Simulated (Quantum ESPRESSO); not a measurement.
# HgS (Fm-3m) in Quantum ESPRESSO: settings compared

Aim: see how the results for HgS move with the level of theory and the settings. Levels: LDA, PBEsol, PBE, RPBE. Tasks: band structure.

Everything below comes from runs of Quantum ESPRESSO 7.5. Logs are shortened: lines on timing, memory, paths and dates and some standing lists are left out, and cuts for length are marked.

## (1) The crystal as given

The structure is cubic, space group Fm-3m (No. 225). The conventional cell has a = 5.582 Å, b = 5.582 Å, c = 5.582 Å, α = 90.00°, β = 90.00°, γ = 90.00°. Hg (site symmetry m-3m) has 6 S at 2.79 Å as nearest neighbours. S (site symmetry m-3m) is surrounded by 6 Hg at 2.79 Å.

Measurements of this composition are mostly on another form, of space group No. 152.

## (2) Band structure, LDA

File pw.in:

```
&CONTROL
  calculation = 'scf'
  prefix = 'pwscf'
  outdir = './tmp'
  pseudo_dir = './pseudo'
  tprnfor = .true.
  tstress = .true.
  disk_io = 'low'
/
&SYSTEM
  ibrav = 0
  nat = 2
  ntyp = 2
  ecutwfc = 66
  nbnd = 20
  input_dft = 'pz'
  occupations = 'smearing'
  smearing = 'fd'
  degauss = 0.00367493
/
&ELECTRONS
  conv_thr = 4d-10
  electron_maxstep = 120
  mixing_beta = 0.5
/
ATOMIC_SPECIES
Hg   200.5920 Hg_ONCV_PBE-1.2.upf
S     32.0600 S_ONCV_PBE-1.2.upf
CELL_PARAMETERS bohr
   0.0000000000    5.2737815282    5.2737815282
   5.2737815282    0.0000000000    5.2737815282
   5.2737815282    5.2737815282    0.0000000000
ATOMIC_POSITIONS bohr
Hg     0.0000000000    0.0000000000    0.0000000000
S      5.2737815282    5.2737815282    5.2737815282
K_POINTS automatic
8 8 8 0 0 0
```

File bands.in:

```
&CONTROL
  calculation = 'bands'
  prefix = 'pwscf'
  outdir = './tmp'
  pseudo_dir = './pseudo'
  disk_io = 'low'
  verbosity = 'high'
/
&SYSTEM
  ibrav = 0
  nat = 2
  ntyp = 2
  ecutwfc = 66
  nbnd = 20
  input_dft = 'pz'
  occupations = 'smearing'
  smearing = 'fd'
  degauss = 0.00367493
/
&ELECTRONS
  conv_thr = 1d-08
  electron_maxstep = 120
  mixing_beta = 0.5
  diago_full_acc = .true.
  startingwfc = 'random'
/
ATOMIC_SPECIES
Hg   200.5920 Hg_ONCV_PBE-1.2.upf
S     32.0600 S_ONCV_PBE-1.2.upf
CELL_PARAMETERS bohr
   0.0000000000    5.2737815282    5.2737815282
   5.2737815282    0.0000000000    5.2737815282
   5.2737815282    5.2737815282    0.0000000000
ATOMIC_POSITIONS bohr
Hg     0.0000000000    0.0000000000    0.0000000000
S      5.2737815282    5.2737815282    5.2737815282
K_POINTS crystal
60
 0.0000000000  0.0000000000  0.0000000000 1
 0.0625000000  0.0000000000  0.0625000000 1
 0.1250000000  0.0000000000  0.1250000000 1
 0.1875000000  0.0000000000  0.1875000000 1
 0.2500000000  0.0000000000  0.2500000000 1
 0.3125000000  0.0000000000  0.3125000000 1
 0.3750000000  0.0000000000  0.3750000000 1
 0.4375000000  0.0000000000  0.4375000000 1
 0.5000000000  0.0000000000  0.5000000000 1
 0.5000000000  0.0625000000  0.5625000000 1
 0.5000000000  0.1250000000  0.6250000000 1
 0.5000000000  0.1875000000  0.6875000000 1
 0.5000000000  0.2500000000  0.7500000000 1
 0.4375000000  0.3125000000  0.7500000000 1
 0.3750000000  0.3750000000  0.7500000000 1
 0.3375000000  0.3375000000  0.6750000000 1
 0.3000000000  0.3000000000  0.6000000000 1
 0.2625000000  0.2625000000  0.5250000000 1
 0.2250000000  0.2250000000  0.4500000000 1
 0.1875000000  0.1875000000  0.3750000000 1
 0.1500000000  0.1500000000  0.3000000000 1
 0.1125000000  0.1125000000  0.2250000000 1
 0.0750000000  0.0750000000  0.1500000000 1
 0.0375000000  0.0375000000  0.0750000000 1
 0.0000000000  0.0000000000  0.0000000000 1
 0.0625000000  0.0625000000  0.0625000000 1
 0.1250000000  0.1250000000  0.1250000000 1
 0.1875000000  0.1875000000  0.1875000000 1
 0.2500000000  0.2500000000  0.2500000000 1
 0.3125000000  0.3125000000  0.3125000000 1
 0.3750000000  0.3750000000  0.3750000000 1
 0.4375000000  0.4375000000  0.4375000000 1
 0.5000000000  0.5000000000  0.5000000000 1
 0.5250000000  0.4500000000  0.5250000000 1
 0.5500000000  0.4000000000  0.5500000000 1
 0.5750000000  0.3500000000  0.5750000000 1
 0.6000000000  0.3000000000  0.6000000000 1
 0.6250000000  0.2500000000  0.6250000000 1
 0.5833333333  0.2500000000  0.6666666667 1
 0.5416666667  0.2500000000  0.7083333333 1
 0.5000000000  0.2500000000  0.7500000000 1
 0.5000000000  0.2857142857  0.7142857143 1
 0.5000000000  0.3214285714  0.6785714286 1
 0.5000000000  0.3571428571  0.6428571429 1
 0.5000000000  0.3928571429  0.6071428571 1
 0.5000000000  0.4285714286  0.5714285714 1
 0.5000000000  0.4642857143  0.5357142857 1
 0.5000000000  0.5000000000  0.5000000000 1
 0.4821428571  0.4821428571  0.5357142857 1
 0.4642857143  0.4642857143  0.5714285714 1
 0.4464285714  0.4464285714  0.6071428571 1
 0.4285714286  0.4285714286  0.6428571429 1
 0.4107142857  0.4107142857  0.6785714286 1
 0.3928571429  0.3928571429  0.7142857143 1
 0.3750000000  0.3750000000  0.7500000000 1
 0.6250000000  0.2500000000  0.6250000000 1
 0.5937500000  0.1875000000  0.5937500000 1
 0.5625000000  0.1250000000  0.5625000000 1
 0.5312500000  0.0625000000  0.5312500000 1
 0.5000000000  0.0000000000  0.5000000000 1
```

Potentials or basis: SG15 PBE 1.2.

Started as:

```sh
OMP_NUM_THREADS=1 pw.x -in pw.in > pw.out
OMP_NUM_THREADS=1 pw.x -in bands.in > bands.out
```

pw.out:

```text
This program is part of the open-source Quantum ESPRESSO suite
     for quantum simulation of materials; please cite
         "P. Giannozzi et al., J. Phys.:Condens. Matter 21 395502 (2009);
         "P. Giannozzi et al., J. Phys.:Condens. Matter 29 465901 (2017);
         "P. Giannozzi et al., J. Chem. Phys. 152 154105 (2020);
     in publications or presentations arising from this work. More details at

     IMPORTANT: XC functional enforced from input :
     Exchange-correlation= PZ
                           (   1   1   0   0   0   0   0)
     Any further DFT definition will be discarded
     Please, verify this is what you really want

     Message from routine setup:
     using ibrav=0 with symmetry is DISCOURAGED, use correct ibrav instead

     G-vector sticks info
     --------------------
     sticks:   dense  smooth     PW     G-vecs:    dense   smooth      PW
     Sum        1015    1015    301                21187    21187    3479

     Using Slab Decomposition

     bravais-lattice index     =            0
     lattice parameter (alat)  =       7.4583  a.u.
     unit-cell volume          =     293.3570 (a.u.)^3
     number of atoms/cell      =            2
     number of atomic types    =            2
     number of electrons       =        26.00
     number of Kohn-Sham states=           20
     kinetic-energy cutoff     =      66.0000  Ry
     charge density cutoff     =     264.0000  Ry
     scf convergence threshold =      4.0E-10
     mixing beta               =       0.5000
     number of iterations used =            8  plain     mixing
     Exchange-correlation= PZ
                           (   1   1   0   0   0   0   0)

     celldm(1)=   7.458253  celldm(2)=   0.000000  celldm(3)=   0.000000
     celldm(4)=   0.000000  celldm(5)=   0.000000  celldm(6)=   0.000000

     crystal axes: (cart. coord. in units of alat)
               a(1) = (   0.000000   0.707107   0.707107 )
               a(2) = (   0.707107   0.000000   0.707107 )
               a(3) = (   0.707107   0.707107   0.000000 )

     reciprocal axes: (cart. coord. in units 2 pi/alat)
               b(1) = ( -0.707107  0.707107  0.707107 )
               b(2) = (  0.707107 -0.707107  0.707107 )
               b(3) = (  0.707107  0.707107 -0.707107 )

     PseudoPot. # 1 for Hg read from file:
     Hg_ONCV_PBE-1.2.upf
     Pseudo is Norm-conserving, Zval = 20.0
     Generated using ONCVPSP code by D. R. Hamann
     Using radial grid of  602 points,  8 beta functions with:
                l(1) =   0
                l(2) =   0
                l(3) =   1
                l(4) =   1
                l(5) =   2
                l(6) =   2
                l(7) =   3
                l(8) =   3

     PseudoPot. # 2 for S  read from file:
     S_ONCV_PBE-1.2.upf
     Pseudo is Norm-conserving, Zval =  6.0
     Generated using ONCVPSP code by D. R. Hamann
     Using radial grid of  602 points,  4 beta functions with:
                l(1) =   0
                l(2) =   0
                l(3) =   1
                l(4) =   1

     atomic species   valence    mass     pseudopotential
     Hg               20.00   200.59200     Hg( 1.00)
     S                 6.00    32.06000     S ( 1.00)

     48 Sym. Ops., with inversion, found

   Cartesian axes

     site n.     atom                  positions (alat units)
         1        Hg     tau(   1) = (   0.0000000   0.0000000   0.0000000  )
         2        S      tau(   2) = (   0.7071068   0.7071068   0.7071068  )

     number of k points=    29  Fermi-Dirac smearing, width (Ry)=  0.0037
                       cart. coord. in units 2pi/alat
        k(    1) = (   0.0000000   0.0000000   0.0000000), wk =   0.0039062
        k(    2) = (   0.0883883   0.0883883  -0.0883883), wk =   0.0312500
        k(    3) = (   0.1767767   0.1767767  -0.1767767), wk =   0.0312500
        k(    4) = (   0.2651650   0.2651650  -0.2651650), wk =   0.0312500
        k(    5) = (  -0.3535534  -0.3535534   0.3535534), wk =   0.0156250
        k(    6) = (   0.1767767   0.0000000   0.0000000), wk =   0.0234375
[... 21 lines left out ...]
        k(   28) = (  -0.7071068   0.1767767  -0.0000000), wk =   0.0468750
        k(   29) = (  -0.7071068   0.3535534   0.0000000), wk =   0.0234375

     Dense  grid:    21187 G-vectors     FFT dimensions: (  40,  40,  40)

     Initial potential from superposition of free atoms

     starting charge      25.9707, renormalised to      26.0000
     Starting wfcs are random

     Self-consistent Calculation

     iteration #  1     ecut=    66.00 Ry     beta= 0.50
     Davidson diagonalization with overlap
     ethr =  1.00E-02,  avg # of iterations =  9.1

     Threshold (ethr) on eigenvalues was too large:
     Diagonalizing with lowered threshold

     Davidson diagonalization with overlap
     ethr =  5.21E-04,  avg # of iterations =  2.7

     total energy              =    -330.34113360 Ry
     estimated scf accuracy    <       0.11988269 Ry

     iteration #  2     ecut=    66.00 Ry     beta= 0.50
     Davidson diagonalization with overlap
     ethr =  4.61E-04,  avg # of iterations =  2.0
[... 50 lines left out ...]
     total energy              =    -330.38560988 Ry
     estimated scf accuracy    <          5.4E-09 Ry

     iteration # 10     ecut=    66.00 Ry     beta= 0.50
     Davidson diagonalization with overlap
     ethr =  2.07E-11,  avg # of iterations =  3.1

     End of self-consistent calculation

          k = 0.0000 0.0000 0.0000 (  2685 PWs)   bands (ev):

  -104.2686 -52.4382 -52.4382 -52.4382  -3.1036   3.9645   3.9645   3.9668
     3.9668   3.9668   8.8395   8.8395   8.8395   8.9773  19.5998  19.5998
    19.5998  20.5379  20.7353  20.7353

          k = 0.0884 0.0884-0.0884 (  2691 PWs)   bands (ev):

  -104.2686 -52.4384 -52.4382 -52.4382  -2.9676   3.8649   3.8649   3.9240
     4.0137   4.0137   7.2666   9.0339   9.0339  10.6130  17.8429  18.8387
    18.8387  20.3558  20.3558  20.3583
[... 13 lines left out ...]
          k =-0.3536-0.3536 0.3536 (  2638 PWs)   bands (ev):

  -104.2686 -52.4399 -52.4384 -52.4384  -1.9380   2.9461   3.3752   3.3752
     4.3044   4.3044   5.2181  10.2426  10.2426  13.0202  14.6758  15.4924
    15.4924  22.0554  22.1958  22.1958

          k = 0.1768 0.0000 0.0000 (  2689 PWs)   bands (ev):

  -104.2686 -52.4384 -52.4383 -52.4383  -2.9287   3.7347   3.9271   3.9900
     4.0031   4.0031   7.4283   8.7259   8.7259  11.1325  17.5484  18.4224
    18.8256  18.8256  22.2194  22.2194

          k = 0.2652 0.0884-0.0884 (  2658 PWs)   bands (ev):

  -104.2686 -52.4388 -52.4384 -52.4383  -2.6578   3.5183   3.8531   3.8533
     4.0689   4.1407   6.4707   8.8036   9.0980  12.1956  15.8022  17.3317
    18.1525  19.3459  21.8759  22.0218
[... 19 lines left out ...]
          k =-0.0884-0.2652 0.2652 (  2657 PWs)   bands (ev):

  -104.2686 -52.4392 -52.4385 -52.4383  -2.3841   3.4270   3.5076   3.7892
     4.1420   4.2448   5.8196   8.6243  10.0810  12.9899  14.9245  16.4220
    16.9393  20.3986  21.5924  22.3863

          k = 0.0000-0.1768 0.1768 (  2643 PWs)   bands (ev):

  -104.2686 -52.4387 -52.4384 -52.4382  -2.7609   3.6884   3.7324   3.8924
     4.0408   4.1216   6.6153   8.5941   9.5891  11.7617  16.7165  17.4248
    17.7296  19.8307  21.4162  21.5577

          k = 0.3536 0.0000 0.0000 (  2650 PWs)   bands (ev):

  -104.2686 -52.4390 -52.4385 -52.4385  -2.5325   3.4393   3.8323   4.0522
     4.1244   4.1244   6.8384   8.3492   8.3492  11.7762  15.9374  17.4089
    18.7235  18.7235  23.2810  24.1573

          k = 0.4419 0.0884-0.0884 (  2656 PWs)   bands (ev):

  -104.2686 -52.4394 -52.4387 -52.4386  -2.2859   3.4952   3.7770   3.9193
     4.2129   4.2808   6.1582   8.3447   8.4777  10.9859  16.2619  17.1061
    18.5178  19.5032  23.3460  23.8382
[... 7 lines left out ...]
          k =-0.0884-0.4419 0.4419 (  2654 PWs)   bands (ev):

  -104.2686 -52.4396 -52.4391 -52.4386  -1.9693   3.3564   3.5355   3.8468
     4.2995   4.3755   5.4952   7.5815   9.4897  12.1325  15.2292  16.8872
    17.3398  21.4138  21.6007  23.8999

          k = 0.0000-0.3536 0.3536 (  2650 PWs)   bands (ev):

  -104.2686 -52.4394 -52.4389 -52.4384  -2.1164   3.2648   3.4654   3.8442
     4.2084   4.3504   5.7773   7.6900  10.0727  13.2096  14.5275  16.3046
    16.8656  20.6664  22.9114  23.8342

          k = 0.5303-0.0000 0.0000 (  2658 PWs)   bands (ev):

  -104.2686 -52.4395 -52.4388 -52.4388  -2.2237   3.7387   3.8897   4.1150
     4.3102   4.3102   6.5028   7.8372   7.8372   9.3417  16.8408  17.8886
    19.5898  19.5898  24.0155  24.6789

          k =-0.0884-0.6187 0.6187 (  2658 PWs)   bands (ev):

  -104.2686 -52.4397 -52.4389 -52.4388  -2.1132   3.7184   4.0023   4.1897
     4.3847   4.5756   5.9667   7.0742   7.9366   9.5054  16.6533  18.2630
    19.4676  20.1681  23.5885  24.3113

          k = 0.0000-0.5303 0.5303 (  2624 PWs)   bands (ev):

  -104.2686 -52.4395 -52.4392 -52.4387  -2.0087   3.6484   3.7619   4.0775
     4.3587   4.5957   5.9298   6.4172   8.5924  10.7545  16.3132  17.9225
    18.3347  20.2912  22.3295  24.8537

          k =-0.7071 0.0000 0.0000 (  2650 PWs)   bands (ev):

  -104.2686 -52.4398 -52.4389 -52.4389  -2.1383   3.7003   4.1413   4.4154
     4.4154   4.9825   5.6565   7.5834   7.5834   8.1910  16.6602  18.8771
    20.3762  20.3762  24.0176  24.0176

          k = 0.3536 0.1768 0.0000 (  2653 PWs)   bands (ev):

  -104.2686 -52.4392 -52.4386 -52.4384  -2.3916   3.3899   3.7212   3.8278
     4.1465   4.2547   6.1352   8.1797   9.4904  12.3784  15.2781  16.9417
    17.5513  19.7065  22.7985  23.3868

          k =-0.2652-0.4419 0.6187 (  2658 PWs)   bands (ev):

  -104.2686 -52.4395 -52.4388 -52.4385  -2.0954   3.3541   3.5538   3.7785
     4.2434   4.3438   5.6142   8.1080   9.4223  12.4316  14.9241  16.9857
    17.1195  20.5719  22.9571  23.3753
[... 13 lines left out ...]
          k =-0.0884-0.4419 0.6187 (  2649 PWs)   bands (ev):

  -104.2686 -52.4395 -52.4391 -52.4388  -2.0025   3.5857   3.7813   3.9361
     4.3717   4.5744   5.7227   7.1836   7.9083  11.6109  16.0851  17.2911
    17.8989  21.1317  22.6109  24.2055

          k = 0.0000-0.3536 0.5303 (  2648 PWs)   bands (ev):

  -104.2686 -52.4394 -52.4392 -52.4387  -1.9866   3.4445   3.6772   3.8773
     4.3280   4.4697   5.7778   7.0914   8.6298  12.3441  15.3296  17.1620
    17.4884  21.4085  21.8617  24.7056

          k =-0.7071 0.1768-0.0000 (  2648 PWs)   bands (ev):

  -104.2686 -52.4397 -52.4390 -52.4389  -2.0641   3.7394   3.8748   4.1818
     4.4155   4.8646   6.0717   6.6135   7.3782  10.2673  16.7367  18.3100
    18.3402  21.0379  23.3958  23.9881

          k =-0.7071 0.3536 0.0000 (  2656 PWs)   bands (ev):

  -104.2686 -52.4393 -52.4393 -52.4389  -1.9850   3.5620   3.8894   3.8894
     4.4156   4.7988   6.3483   6.8028   6.8028  12.1604  16.1740  17.3006
    17.3006  22.3345  22.3345  23.9595

     the Fermi energy is    10.1244 ev

!    total energy              =    -330.38560988 Ry
     estimated scf accuracy    <          9.8E-11 Ry
     smearing contrib. (-TS)   =      -0.00067691 Ry
     internal energy E=F+TS    =    -330.38493297 Ry

     The total energy is F=E-TS. E is the sum of the following terms:
     one-electron contribution =    -177.93334466 Ry
     hartree contribution      =      93.37079439 Ry
     xc contribution           =     -31.50408522 Ry
     ewald contribution        =    -214.31829747 Ry

     convergence has been achieved in  10 iterations

     Forces acting on atoms (cartesian axes, Ry/au):

     atom    1 type  1   force =    -0.00000000   -0.00000000   -0.00000000
     atom    2 type  2   force =     0.00000000    0.00000000    0.00000000

     Total force =     0.000000     Total SCF correction =     0.000000

     Computing stress (Cartesian axis) and pressure

          total   stress  (Ry/bohr**3)                   (kbar)     P=      -67.58
  -0.00045939  -0.00000000  -0.00000000          -67.58       -0.00       -0.00
  -0.00000000  -0.00045939  -0.00000000           -0.00      -67.58       -0.00
  -0.00000000  -0.00000000  -0.00045939           -0.00       -0.00      -67.58

=------------------------------------------------------------------------------=
   JOB DONE.
=------------------------------------------------------------------------------=
```

Wall time 78 s (1 thread of Arm Neoverse V1, shared host); peak memory 0.09 GiB.

Results:

```yaml
Free_energy: -4495.1252 eV
Pressure: -6.8 GPa
Band_gap_on_the_k_mesh: none (metal or under the smearing width)
```

Levels at the corners of the path, in eV from the Fermi level:
| point | band 9 | band 10 | band 11 | band 12 | band 13 | band 14 | band 15 | band 16 | band 17 | band 18 |
| --- | --- | --- | --- | --- | --- | --- | --- | --- | --- | --- |
| Γ | -6.16 | -6.16 | -1.28 | -1.28 | -1.28 | -1.15 | 9.48 | 9.48 | 9.48 | 10.41 |
| X | -5.71 | -5.14 | -4.47 | -2.54 | -2.54 | -1.93 | 6.54 | 8.75 | 10.25 | 10.25 |
| W | -5.71 | -5.33 | -3.78 | -3.32 | -3.32 | 2.04 | 6.05 | 7.18 | 7.18 | 12.21 |
| K | -5.77 | -5.53 | -4.19 | -3.71 | -1.53 | 0.63 | 6.19 | 7.80 | 8.21 | 10.17 |
| Γ | -6.16 | -6.16 | -1.28 | -1.28 | -1.28 | -1.15 | 9.48 | 9.48 | 9.48 | 10.41 |
| L | -5.82 | -5.82 | -4.91 | 0.12 | 0.12 | 2.90 | 4.55 | 5.37 | 5.37 | 11.93 |
| U | -5.77 | -5.53 | -4.19 | -3.71 | -1.53 | 0.63 | 6.19 | 7.80 | 8.21 | 10.17 |
| W | -5.71 | -5.33 | -3.78 | -3.32 | -3.32 | 2.04 | 6.05 | 7.18 | 7.18 | 12.21 |
| L | -5.82 | -5.82 | -4.91 | 0.12 | 0.12 | 2.90 | 4.55 | 5.37 | 5.37 | 11.93 |
| K | -5.77 | -5.53 | -4.19 | -3.71 | -1.53 | 0.63 | 6.19 | 7.80 | 8.21 | 10.17 |
| U | -5.77 | -5.53 | -4.19 | -3.71 | -1.53 | 0.63 | 6.19 | 7.80 | 8.21 | 10.17 |
| X | -5.71 | -5.14 | -4.47 | -2.54 | -2.54 | -1.93 | 6.54 | 8.75 | 10.25 | 10.25 |

Caveat: the potentials were made for another functional, which shifts forces and pressure; spin-orbit coupling is left out, which moves the levels of the heavy elements.

## (3) Band structure, PBEsol

Edit pw.in of step 2 so:

```diff
@@ -15,3 +15,3 @@
   nbnd = 20
-  input_dft = 'pz'
+  input_dft = 'pbesol'
   occupations = 'smearing'
```

Edit bands.in of step 2 so:

```diff
@@ -14,3 +14,3 @@
   nbnd = 20
-  input_dft = 'pz'
+  input_dft = 'pbesol'
   occupations = 'smearing'
```

Potentials or basis: SG15 PBE 1.2.

Started as:

```sh
OMP_NUM_THREADS=1 pw.x -in pw.in > pw.out
OMP_NUM_THREADS=1 pw.x -in bands.in > bands.out
```

Run time: 83 s. Hardware: 1 thread of Arm Neoverse V1, shared host; peak memory 0.09 GiB.

Results (log left out):

| Property | Result |
| --- | --- |
| Free energy | -4495.9115 eV |
| Pressure | -4.8 GPa |
| Band gap on the k mesh | none (metal or under the smearing width) |

Levels at the corners of the path, in eV from the Fermi level:
| point | band 10 | band 11 | band 12 | band 13 | band 14 | band 15 | band 16 | band 17 |
| --- | --- | --- | --- | --- | --- | --- | --- | --- |
| Γ | -6.14 | -1.27 | -1.27 | -1.27 | -1.03 | 9.50 | 9.50 | 9.50 |
| X | -5.14 | -4.42 | -2.51 | -2.51 | -1.78 | 6.56 | 8.82 | 10.38 |
| W | -5.32 | -3.68 | -3.29 | -3.29 | 2.10 | 6.17 | 7.23 | 7.23 |
| K | -5.52 | -4.12 | -3.67 | -1.51 | 0.73 | 6.24 | 7.86 | 8.31 |
| Γ | -6.14 | -1.27 | -1.27 | -1.27 | -1.03 | 9.50 | 9.50 | 9.50 |
| L | -5.81 | -4.86 | 0.11 | 0.11 | 2.99 | 4.64 | 5.48 | 5.48 |
| U | -5.52 | -4.12 | -3.67 | -1.51 | 0.73 | 6.24 | 7.86 | 8.31 |
| W | -5.32 | -3.68 | -3.29 | -3.29 | 2.10 | 6.17 | 7.23 | 7.23 |
| L | -5.81 | -4.86 | 0.11 | 0.11 | 2.99 | 4.64 | 5.48 | 5.48 |
| K | -5.52 | -4.12 | -3.67 | -1.51 | 0.73 | 6.24 | 7.86 | 8.31 |
| U | -5.52 | -4.12 | -3.67 | -1.51 | 0.73 | 6.24 | 7.86 | 8.31 |
| X | -5.14 | -4.42 | -2.51 | -2.51 | -1.78 | 6.56 | 8.82 | 10.38 |

Caveat: the potentials were made for another functional, which shifts forces and pressure; spin-orbit coupling is left out, which moves the levels of the heavy elements.

(Part 1 of 2 ends here.)
